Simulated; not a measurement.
# CdCl2: response to strain

CdCl2 is deformed so: equal xx and yy strain of +2 %. What stress and forces result, by LAPW, PAW and all-electron datasets made for the crystal?

Program: an electronic-structure code. Level of theory: DFT PBEsol, scalar-relativistic. These are calculated values, not measurements.

**What is known from experiment.**

Rhombohedral CdCl₂ is built of Cl–Cd–Cl sandwiches, with cadmium octahedrally coordinated by chlorine through polar bonds within each layer and only weak, largely van der Waals forces between layers. All the values here are compiled ones for the bulk crystal and serve as general benchmarks, not as fine tests.

On hexagonal axes, which hold three layers per cell, the lattice constants are a = 3.846 Å and c = 17.493 Å [5]. The c axis is the more sensitive to how a calculation treats dispersion. Thermal expansion makes a room-temperature cell larger than a static one, by roughly 1% in volume, with the weakly bound stacking direction likely to take the larger share.

The density is given as 4.047 g/cm³ at room temperature [1], 4.05 g/cm³ [3] and 4.08 g/cm³ [2]; the cell above corresponds to the last of these.

At 298.15 K the heat capacity Cp is 17.85 cal/(K mol) and the standard entropy 27.55 cal/(K mol), both from calorimetry [4].

The heat of sublimation, which measures the cohesion of the solid against its vapour, is 196 kJ/mol [6]. Zero-point and thermal terms place such a heat below the static energy difference between crystal and free molecules, by roughly a few kJ/mol.

In X-ray photoelectron spectroscopy the Cd 3d₅/₂ level lies at 406.1 ± 0.3 eV, with C 1s at 284.8 eV as the reference [7].

Sources

[1] a printed reference work, on flux growth of oxide single crystals
[2] a printed reference work, on physical properties of inorganic compounds
[3] a printed reference work, on properties of materials for thin film deposition
[4] a printed reference work, on thermochemical properties of bromine and cadmium compounds
[5] a printed reference work, on crystal structure data of inorganic compounds
[6] a printed reference work, on sublimation and evaporation heats of compounds
[7] a printed reference work, on XPS reference binding energies of cadmium compounds

The runs below aren't set against these values.

## Step 1: The starting structure

Symmetry: R-3m, No. 166, trigonal system. The conventional cell has a = 3.853 Å, b = 3.853 Å, c = 17.458 Å, α = 90.00°, β = 90.00°, γ = 120.00°. Around Cd (site symmetry -3m) lie 6 Cl at 2.66 Å. Cl (site symmetry 3m) is surrounded by 3 Cd at 2.66 Å.

Structure file:

```cif
data_structure
_symmetry_space_group_name_H-M 'R-3m:H'
_symmetry_Int_Tables_number 166
_cell_length_a 3.8535
_cell_length_b 3.8535
_cell_length_c 17.4576
_cell_angle_alpha 90.000
_cell_angle_beta 90.000
_cell_angle_gamma 120.000
_cell_volume 224.50
loop_
_atom_site_label
_atom_site_type_symbol
_atom_site_symmetry_multiplicity
_atom_site_Wyckoff_symbol
_atom_site_fract_x
_atom_site_fract_y
_atom_site_fract_z
_atom_site_occupancy
Cd1 Cd 3 a 0.00000 0.00000 0.00000 1
Cl1 Cl 6 c 0.00000 0.00000 0.75000 1
```

The file gives the conventional cell by its symmetry; the runs use the cell typed in the input.

Atoms are numbered in the order of the input: Cd1, Cl2, Cl3.

## Step 2: After the deformation

Space group R-3m before, R-3m after.

## Step 3: Full-potential LAPW

input.yaml

```yaml
crystal:
  lattice:
    - [1.9652624327, 1.1346447946, 5.8192110649]
    - [-1.9652624327, 1.1346447946, 5.8192110649]
    - [0.0, -2.2692895891, 5.8192110649]
  atoms:
    - { symbol: Cd, position: [0.0, 0.0, 0.0] }
    - { symbol: Cl, position: [0.75, 0.75, 0.75] }
    - { symbol: Cl, position: [0.25, 0.25, 0.25] }
kpoints:
  mp_grid: { grid: [8, 8, 8] }
  band_path:
    path:
      - [0.0, 0.0, 0.0]
      - [0.5, 0.5, 0.5]
      - [0.807987862, 0.192012138, 0.5]
      - [0.5, -0.192012138, 0.192012138]
      - [0.5, 0.0, 0.0]
      - [0.0, 0.0, 0.0]
      - [0.346006069, -0.346006069, 0.0]
      - [0.653993931, 0.0, 0.346006069]
      - [0.5, 0.0, 0.5]
    npoints: 5
scf:
  occupations: { method: fermi_dirac, width: 0.02 }
hamiltonian:
  xc: pbesol
  pseudopotentials: { kind: all_electron, lapw: { basis_error: 0.001 } }
output:
  forces: true
  stress: true
  eigenvalues: true
```

On the command line:

```sh
> dft run input.yaml --threads 1 --pin off --max-ram 4096MiB --backend cpu --events-out ev --progress --plain --runs-dir out
```

Standard output, shortened:

```text
LAPW: plane waves up to 7.660 Å⁻¹, error target 1.0e-3 eV per atom; small_component_spin mean_spin; Cl in spheres of 1.206 Å, 15 of its electrons in bands, Dirac shells []; Cd in spheres of 1.490 Å, 20 of its electrons in bands, Dirac shells []
[...]
Pseudopotentials: kind: all_electron
Pseudopotential: Cd, LAPW, valence charge 20, Koelling and Harmon's equation, gaussian nucleus
Pseudopotential: Cl, LAPW, valence charge 15, Koelling and Harmon's equation, gaussian nucleus
Functional definition: PBEsol
[...]
Crystal: 3 atoms, lattice volume = 77.857 Å³
Basis set: ecut = 223.52984987400438 eV, 585 PW (Γ), FFT grids on a1−a3, a2−a3, a3, exchange–correlation at level 2
Bands: 30, of which v1, the nominal top of the filled ones, is band 25 counted from 1 (24 counted from 0)
Symmetry: 12 space group operations
Space group: R-3m (ITA 166), of the structure as read, at distance tolerance 4.3e-5 Å
k-points: 65 of 512
[...]
SCF iter   1: F=—  HF=-177247.613969 eV  |F-HF|=—  |Δ(HF+E_count)|=         —  Δρ=2.85e-2  dr2=1.54e0  ethr=3.07e-3  ⟨swp⟩=2.0  Hψ=13001  notcnv=0
[...]
the basis was enlarged: its passes take 126.4 KiB over the memory plan, 1 of 1 planned eigensolver slots
[...]
SCF iter   9: F=-177246.968279 eV  HF=-177246.968279 eV  |F-HF|=4.70e-8  |Δ(HF+E_count)|=   3.70e-7  Δρ=3.47e-6  dr2=2.07e-8  ethr=4.01e-10  ⟨swp⟩=3.0  Hψ=6019  notcnv=0
[...]
NSCF: frozen V_eff on 41 k-points
SCF converged after 9 iterations
Free energy (F): -177246.968279 eV
[...]
E sigma→0 (E₀):  -177246.968279 eV
Fermi energy:    5.618124 eV
[...]
--- Forces (eV/Å), atoms counted from 1 ---
  atom   1  Cd    -0.00000000     0.00000000     0.00000000
  atom   2  Cl     0.00000000    -0.00000000    -0.51009117
  atom   3  Cl    -0.00000000     0.00000000     0.51009117
[...]
--- Stress (GPa, compression-positive) ---
       -3.513402       0.000000       0.000000
        0.000000      -3.513402       0.000000
        0.000000       0.000000      -2.402661
  P = ⅓ Tr σ = -3.1432 GPa (-31.432 kbar)
--- Band table (eV; the first three rows and the last of 65) ---
[...]
```

It took 41 s on 1 thread of Arm Neoverse V1, shared host; peak memory 0.45 GiB.

Read from it: pressure -3.14 GPa; gap 3.07 eV, indirect from F to Γ; largest force 0.510 eV/Å.

## Step 4: Frozen-core PAW

input.yaml

```yaml
crystal:
  lattice:
    - [1.9652624327, 1.1346447946, 5.8192110649]
    - [-1.9652624327, 1.1346447946, 5.8192110649]
    - [0.0, -2.2692895891, 5.8192110649]
  atoms:
    - { symbol: Cd, position: [0.0, 0.0, 0.0] }
    - { symbol: Cl, position: [0.75, 0.75, 0.75] }
    - { symbol: Cl, position: [0.25, 0.25, 0.25] }
kpoints:
  mp_grid: { grid: [8, 8, 8] }
scf:
  occupations: { method: fermi_dirac, width: 0.02 }
hamiltonian:
  xc: pbesol
  pseudopotentials: { kind: paw }
output:
  forces: true
  stress: true
  eigenvalues: true
  efg: { contact_densities: true }
  write_density: true
  write_potential: true
  elf: true
  volumetric_format: npy
```

On the command line:

```sh
> dft run input.yaml --threads 1 --pin off --max-ram 4096MiB --backend cpu --events-out ev --progress --plain --runs-dir out
```

Standard output:

```text
basis.fft_grid_basis auto: the FFT boxes are laid along the combinations [[1, -1, 0], [0, 1, 0], [0, -1, 1]] of the cell's own vectors, 3.931, 6.246 and 3.931 Å long. The dense box has 27×45×27 points. Along the cell's own vectors, as sized, it would have 45×45×45, 2.78 times as many. Of the 12 symmetry operations that the crystal satisfies within crystal.symmetry.tolerance (time reversal apart; of a slab, those that keep its plane) the dense box along the cell's own vectors carries 12, and the one as laid loses 8 of those. basis.fft_grid_basis: typed keeps the cell's own vectors: state it where this run's energies or levels are differenced outside the engine with another run's, or held beside a run that keeps those vectors. Those combinations have planes normal to reciprocal vector 3, as the cell's own vectors have. Each planar average written beside output.write_density, output.write_potential has a row for each plane of the box: 27. The volumetric files lie along those combinations, not along the cell's own vectors: a cube or XSF file states them, and fields.json those of NumPy files.
Cd: output.efg is read without spin–orbit coupling, which moves field gradients at and beside such atoms by some per cent and up to a factor of two; PAW files take it under magnetization.noncollinear and magnetization.spin_orbit
Engine: dft
Pseudopotentials: kind: paw
Pseudopotential: Cd, paw, valence charge 20, recommended cutoff 420 eV (normal)
Pseudopotential: Cl, paw, valence charge 7, recommended cutoff 420 eV (normal)
[... 1 set-up line as earlier in the session ...]
  exchange = pbesol_x
  correlation = pbesol_c
Crystal: 3 atoms, lattice volume = 77.857 Å³
Basis set: ecut = 420 eV, 1519 PW (Γ), FFT grids on a1−a2, a2, −a2+a3, exchange–correlation on 54×90×54 points (8 copies of the dense FFT grid, shifted against one another)
Bands: 21, of which v1, the nominal top of the filled ones, is band 17 counted from 1 (16 counted from 0)
[... 2 set-up lines as earlier in the session ...]
k-points: 65 of 512
Non-local potential: Cd, projectors of the file, l = 0: 3, l = 1: 2, l = 2: 2, l = 3: 1
Non-local potential: Cl, projectors of the file, l = 0: 2, l = 1: 2, l = 2: 2
PAW form: soft (Blöchl's): semilocal exchange-correlation on the pseudo side does not see the compensation charge
PAW frozen core: Cd, regenerated for the run's functional, and the local potential with it (the file was generated under x = pbe(κ = 0.804, μ = 0.2195149727645171), c = pbe(β = 0.06672455060314922))
PAW frozen core: Cl, regenerated for the run's functional, and the local potential with it (the file was generated under x = pbe(κ = 0.804, μ = 0.2195149727645171), c = pbe(β = 0.06672455060314922))
PAW one-centre angular grid: Cd, 590 points (default); XC on 64 Gauss nodes
PAW one-centre angular grid: Cl, 110 points (default); XC on 64 Gauss nodes
Initial density: superposition of atomic densities (neutral atoms: chi_scale 0, normalization atom), corrected by the library's trained network
Initial wavefunctions: pseudopotential atomic-orbital guess
Functional: x = pbesol(κ = 0.804, μ = 0.12345679012345678), c = pbesol(β = 0.046)
SCF iter   1: F=—  HF=-10308.875832 eV  |F-HF|=—  |Δ(HF+E_count)|=         —  Δρ=5.01e-3  dr2=2.57e-2  ethr=1.77e-3  ⟨swp⟩=6.1  Hψ=6358  notcnv=0
preconditioner: auto → Resta (q_TF=auto, 2.376 Å⁻¹)  ε∞=4.0  [insulator: Δε(μ)=3.004 eV  Ē_g=12.309 eV  σ=0.020 eV  W_gap=1.00  n_scr=22 (ndim 8)  ℏωp=21.5 eV  f_vac=0.131  D(μ)=0.00/eV (n_scr^D=0)  ε∞_Penn≈4.0]
SCF iter   2: F=—  HF=-10308.869060 eV  |F-HF|=—  |Δ(HF+E_count)|=   6.77e-3  Δρ=1.84e-3  dr2=3.64e-3  ethr=7.55e-5  ⟨swp⟩=2.8  Hψ=2843  notcnv=0
SCF iter   3: F=—  HF=-10308.868201 eV  |F-HF|=—  |Δ(HF+E_count)|=   8.59e-4  Δρ=4.69e-4  dr2=1.21e-4  ethr=1.07e-5  ⟨swp⟩=2.0  Hψ=2053  notcnv=0
SCF iter   4: F=—  HF=-10308.868242 eV  |F-HF|=—  |Δ(HF+E_count)|=   4.10e-5  Δρ=1.72e-4  dr2=2.29e-5  ethr=3.57e-7  ⟨swp⟩=2.5  Hψ=2169  notcnv=0
SCF iter   5: F=—  HF=-10308.868246 eV  |F-HF|=—  |Δ(HF+E_count)|=   4.80e-6  Δρ=3.83e-5  dr2=1.29e-6  ethr=6.74e-8  ⟨swp⟩=2.4  Hψ=2311  notcnv=0
SCF iter   6: F=—  HF=-10308.868249 eV  |F-HF|=—  |Δ(HF+E_count)|=   2.31e-6  Δρ=1.01e-5  dr2=1.51e-7  ethr=3.79e-9  ⟨swp⟩=2.0  Hψ=2210  notcnv=0
SCF iter   7: F=-10308.868249 eV  HF=-10308.868249 eV  |F-HF|=6.03e-9  |Δ(HF+E_count)|=   6.54e-8  Δρ=2.69e-6  dr2=1.02e-8  ethr=2.94e-10  ⟨swp⟩=9.1  Hψ=8786  notcnv=0
SCF 1 converged in 7 iterations: F = -10308.868249 eV  dr2 = 1.02e-8
SCF converged after 7 iterations
Free energy (F): -10308.868249 eV
Harris-Foulkes:  -10308.868249 eV  (|F-HF|=6.03e-9)
Internal energy: -10308.868249 eV  (E = F + TS)
E sigma→0 (E₀):  -10308.868249 eV
Fermi energy:    4.933890 eV
--- Per-component energies (eV) ---
  E_band       = -584.015275
  E_kinetic    = 823.427359
  E_local      = -5007.760241  (includes V_loc(G=0)·N_el)
  E_nonlocal   = 96.468679
  E_hartree    = 2250.756085
  E_xc         = -384.945252
  E_vxc        = -460.498870  (∫ρ·V_xc dr)
  E_paw        = -5299.213937  (= ΣΔE_a)
  E_vpaw       = -537.170204  (= ΣTr[D̂ρ^β])
  E_aug_tail   = 0.000198  (compensation charges beyond the density's cutoff)
  E_ewald      = -2788.099964
  E_core_change = 0.498824  (= ΣΔE_core)
  E_smearing   = -0.000000  (= −TS)
  E_closure    = 0.000000  (closes the sum)
  Σ components = -10308.868249   (vs F -10308.868249, Δ=0.00e0)
--- Forces (eV/Å), atoms counted from 1 ---
  atom   1  Cd     0.00000000     0.00000000     0.00000000
  atom   2  Cl    -0.00000000    -0.00000000    -0.51139731
  atom   3  Cl     0.00000000     0.00000000     0.51139731
  max |Σ_I F_I| component: 4.59e-31 eV/Å
--- Stress (GPa, compression-positive) ---
       -3.521805       0.000000       0.000000
        0.000000      -3.521805       0.000000
        0.000000       0.000000      -2.411372
  P = ⅓ Tr σ = -3.1517 GPa (-31.517 kbar)
--- PAW observables at the nuclei: V_zz in 10²¹ V/m², potentials from the cell's mean, atoms counted from 1 ---
  atom   1  Cd V_zz =    +2.129156   η = 0.0000   by run symmetry: allowed
            electrostatic potential = -7701.371381 V   contact ρ = 1034337.989629 e/Å³
  atom   2  Cl V_zz =    -3.246542   η = 0.0000   by run symmetry: allowed
            electrostatic potential = -1774.348027 V   contact ρ = 24019.685687 e/Å³
  atom   3  Cl V_zz =    -3.246542   η = 0.0000   by run symmetry: allowed
            electrostatic potential = -1774.348027 V   contact ρ = 24019.685687 e/Å³
--- Band table (eV; the first three rows and the last of 65) ---
  k-point 0: bands = ["-96.7271", "-57.8449", "-57.8358", "-57.8358", "-10.2020", "-9.5188", "-3.1215", "-3.1215", "-2.9739", "-2.7603", "-2.7603", "0.4362", "2.7492", "2.7492", "3.0892", "3.0892", "3.2270", "6.4382", "9.2914", "12.0764", "12.0764"]
  k-point 1: bands = ["-96.7271", "-57.8449", "-57.8359", "-57.8358", "-10.1400", "-9.5263", "-3.0960", "-3.0756", "-2.9373", "-2.7723", "-2.7612", "0.4718", "2.3072", "2.6412", "2.7503", "3.0658", "3.2467", "6.9417", "9.7627", "11.4327", "12.2972"]
  k-point 2: bands = ["-96.7271", "-57.8449", "-57.8362", "-57.8359", "-9.9813", "-9.5470", "-3.0500", "-2.9896", "-2.8314", "-2.7955", "-2.7433", "0.5135", "1.6310", "2.1175", "2.3751", "3.0229", "3.1238", "7.7390", "10.4016", "11.2839", "12.7444"]
  k-point 64: bands = ["-96.7271", "-57.8449", "-57.8358", "-57.8358", "-10.0217", "-9.7339", "-3.1178", "-3.1178", "-2.9231", "-2.7599", "-2.7599", "0.9726", "2.1098", "2.6052", "2.6052", "3.2213", "3.2213", "7.5603", "9.3222", "12.3918", "12.3918"]
```

Wall time 9.4 s (1 thread of Arm Neoverse V1, shared host); peak memory 0.42 GiB.

Result: pressure -3.15 GPa; gap on the k mesh 3.07 eV; largest force 0.511 eV/Å; Vzz Cd1 2.13 (η = 0.00), Cl2 -3.25 (η = 0.00) (10²¹ V/m²).

The fields are shown in the conventional cell of this run's space group, carried over from its grid by interpolation.

Density in a lattice plane of the grid's cell (edges 3.93 and 17.46 Å, at 0.000 of the third edge), which holds Cd and Cl.

Ten even steps from '0' (-0.07 e/Å³) to '9' (26.58 e/Å³):
```
000000
000000
000000
000000
000000
000000
000000
000000
000000
000000
000000
000000
000000
000000
000000
000000
000000
000000
000000
910001
```
Columns run along the first of these edges and rows up along the second, over one cell in 6 and 20 even steps from the bottom left corner. Atoms in the plane (fractional): Cd at (0.00, 0.00), Cl at (0.00, 0.75), Cl at (0.00, 0.25).

ELF in the same plane.

Ten even steps from ' ' (0.00) to '@' (0.92):
```
--..::**::..
    **%%**  
      ::    
@@%%::  ::%%
::@@++  ++@@
@@##......##
    ......  
    ==**==  
    ==##==  
            
    ==##==  
    ==**==  
    ......  
@@##......##
::@@++  ++@@
@@%%::  ::%%
      ::    
    **%%**  
--..::**::..
@@++..  ..++
```
Columns run along the first of these edges and rows up along the second, over one cell in 6 and 20 even steps from the bottom left corner. Atoms in the plane (fractional): Cd at (0.00, 0.00), Cl at (0.00, 0.75), Cl at (0.00, 0.25).

Both are smooth fields of the valence electrons: close to the nuclei they are not physical.

Maxima of ELF outside the ion cores: 0.90 in the shell around Cl, 0.9 Å from Cl.

## Step 5: Datasets made for this crystal

input.yaml: that of step 4 with these lines changed.

```diff
@@ -15,3 +15,3 @@
   xc: pbesol
-  pseudopotentials: { kind: paw }
+  pseudopotentials: { kind: all_electron, datasets: crystal }
 output:
@@ -21,5 +21 @@
   efg: { contact_densities: true }
-  write_density: true
-  write_potential: true
-  elf: true
-  volumetric_format: npy
```

On the command line:

```sh
> dft run input.yaml --threads 1 --pin off --max-ram 4096MiB --backend cpu --events-out ev --progress --plain --runs-dir out
```

Standard output, shortened:

```text
[...]
Cd: output.efg is read without spin–orbit coupling, which moves field gradients at and beside such atoms by some per cent and up to a factor of two; PAW files take it under magnetization.noncollinear and magnetization.spin_orbit
[...]
[... 1 set-up line as earlier in the session ...]
Pseudopotential: Cd, paw, valence charge 20, recommended cutoff 260 eV (normal), Koelling and Harmon's equation, gaussian nucleus
Pseudopotential: Cl, paw, valence charge 7, recommended cutoff 260 eV (normal), Koelling and Harmon's equation, gaussian nucleus
[... 1 set-up line as earlier in the session ...]
[...]
Crystal: 3 atoms, lattice volume = 77.857 Å³
Basis set: ecut = 260 eV, 741 PW (Γ), FFT grids on a1−a3, a2−a3, a3, exchange–correlation on 48×48×72 points (8 copies of the dense FFT grid, shifted against one another)
Bands: 17, of which v1, the nominal top of the filled ones, is band 13 counted from 1 (12 counted from 0)
[...]
       -3.512696       0.000000       0.000000
        0.000000      -3.512696       0.000000
        0.000000       0.000000      -2.400807
  P = ⅓ Tr σ = -3.1421 GPa (-31.421 kbar)
  It holds what live shells' own plane waves past their cutoff add
--- PAW observables at the nuclei: V_zz in 10²¹ V/m², potentials from the cell's mean, atoms counted from 1 ---
  atom   1  Cd V_zz =    +2.146419   η = 0.0000   by run symmetry: allowed
            electrostatic potential = -7699.352861 V   contact ρ = 1034308.370594 e/Å³
  atom   2  Cl V_zz =    -3.225434   η = 0.0000   by run symmetry: allowed
            electrostatic potential = -1772.937890 V   contact ρ = 24044.314519 e/Å³
  atom   3  Cl V_zz =    -3.225434   η = 0.0000   by run symmetry: allowed
            electrostatic potential = -1772.937890 V   contact ρ = 24044.314519 e/Å³
--- Band table (eV; the first three rows and the last of 65) ---
  k-point 0: bands = ["-9.5173", "-8.8342", "-2.4425", "-2.4425", "-2.2943", "-2.0813", "-2.0813", "1.1177", "3.4319", "3.4319", "3.7716", "3.7716", "3.9088", "7.1239", "9.9751"]
[...]
```

Wall time 15 s (1 thread of Arm Neoverse V1, shared host); peak memory 0.61 GiB.

Read from it: pressure -3.14 GPa; gap on the k mesh 3.07 eV; largest force 0.510 eV/Å; Vzz Cd1 2.15 (η = 0.00), Cl2 -3.23 (η = 0.00) (10²¹ V/m²).

## Step 6: Stress and forces compared

Stress (GPa, compression positive):

| method | xx | yy | zz | yz | xz | xy |
| --- | --- | --- | --- | --- | --- | --- |
| LAPW | -3.51 | -3.51 | -2.40 | 0.00 | 0.00 | 0.00 |
| PAW | -3.52 | -3.52 | -2.41 | 0.00 | 0.00 | 0.00 |
| crystal datasets | -3.51 | -3.51 | -2.40 | 0.00 | 0.00 | 0.00 |

Forces (eV/Å):

| atom | LAPW x | LAPW y | LAPW z | PAW x | PAW y | PAW z | crystal datasets x | crystal datasets y | crystal datasets z |
| --- | --- | --- | --- | --- | --- | --- | --- | --- | --- |
| Cd1 | 0.000 | 0.000 | 0.000 | 0.000 | 0.000 | 0.000 | 0.000 | 0.000 | 0.000 |
| Cl2 | 0.000 | 0.000 | -0.510 | 0.000 | 0.000 | -0.511 | 0.000 | 0.000 | -0.510 |
| Cl3 | 0.000 | 0.000 | 0.510 | 0.000 | 0.000 | 0.511 | 0.000 | 0.000 | 0.510 |

| method | pressure (GPa) | gap on the k mesh (eV) | largest force (eV/Å) | Vzz Cd1 (10²¹ V/m²) | Vzz Cl2 (10²¹ V/m²) | SCF cycles, by the record's count |
| --- | --- | --- | --- | --- | --- | --- |
| LAPW | -3.14 | 3.07 | 0.510 | – | – | 9 |
| PAW | -3.15 | 3.07 | 0.511 | 2.13 | -3.25 | 7 |
| crystal datasets | -3.14 | 3.07 | 0.510 | 2.15 | -3.23 | 9 |

## Step 7: Summary of results

| quantity | value |
| --- | --- |
| pressure | LAPW -3.14, PAW -3.15, crystal datasets -3.14 GPa |
| largest shear or deviatoric stress (LAPW) | 0.74 GPa |

The largest part of the stress beyond the pressure is 0.74 GPa in size, in the zz component; the atoms are carried along and not relaxed. No run of the undeformed cell stands beside it, so pressure and stress hold what the given cell had before the change, as far as its symmetry allows. PAW: stress within 0.01 GPa of LAPW, forces within 2 meV/Å. Crystal datasets: stress within 0.01 GPa of LAPW, forces within 1 meV/Å.
